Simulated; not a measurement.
Bi:

```
Bi
1.0
    -4.44975    4.44975    2.06563
     4.44975   -4.44975    2.06563
     4.44975    4.44975   -2.06563
Bi
4
Direct
  0.14566 0.35434 0.50000
  0.85434 0.64566 0.50000
  0.64566 0.14566 0.79131
  0.35434 0.85434 0.20869
```

This isn't the form of Bi at room conditions, which is rhombohedral.

Base run:

| Property | Result |
| --- | --- |
| Program | unnamed code |
| Functional | LDA |
| Potentials or basis | all-electron LAPW, scalar-relativistic |
| Cutoff | 161 eV (chosen from the basis error) |
| Basis error allowed | 0.002 eV/atom |
| k mesh | 7 × 7 × 7 |
| Occupations | fermi-dirac, width 0.05 eV |
| Spin | no spin polarisation |

Its results: pressure -2.8 GPa; largest force 0.157 eV/Å.

Q: The run is repeated on the same cell with these changes: functional from LDA to r2SCAN. What comes out?

A: Pressure -0.7 GPa; largest force 0.044 eV/Å.

Wall-clock times with 4 atoms in the input: LDA band structure, 42 s; r2SCAN band structure, 48 s. They ran on 2 threads of Arm Neoverse V2. Each time covers all that its run computed. The hosts were shared, and the program was a development build.
